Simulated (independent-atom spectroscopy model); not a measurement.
Electron backscattering and penetration of CrAgS₂

Material: CrAgS₂, density 5.144 g/cm³ (from a cell in the Crystallography Open Database). Monte Carlo simulation with 6000 electron tracks, free-atom Dirac elastic cross sections and the Joy-Luo stopping power; no straggling, secondaries or channelling.

Input settings:

```yaml
task: "sem"
elements: ["Cr", "Ag", "S"]
counts: [1, 1, 2]
density: 5.144   # g/cm^3
beam_energy: [5, 25, 30]   # keV
tilt: 0   # deg
```

Beam tilt 0° from the normal.

```
beam (keV)  backscatter coefficient  mean exit energy / beam energy  depth holding 99 % of tracks (nm)  median deposition depth (nm)  radius holding 90 % of exits (nm)
         5                     0.31                            0.69                                190                            58                                 98
        25                     0.30                            0.69                               2600                           800                               1400
        30                     0.31                            0.70                               3400                          1100                               2000
```

Run: 2.2 s of CPU time on 1 thread of Intel(R) Xeon(R) Processor @ 2.60GHz (shared host), peak memory 0.87 GiB.
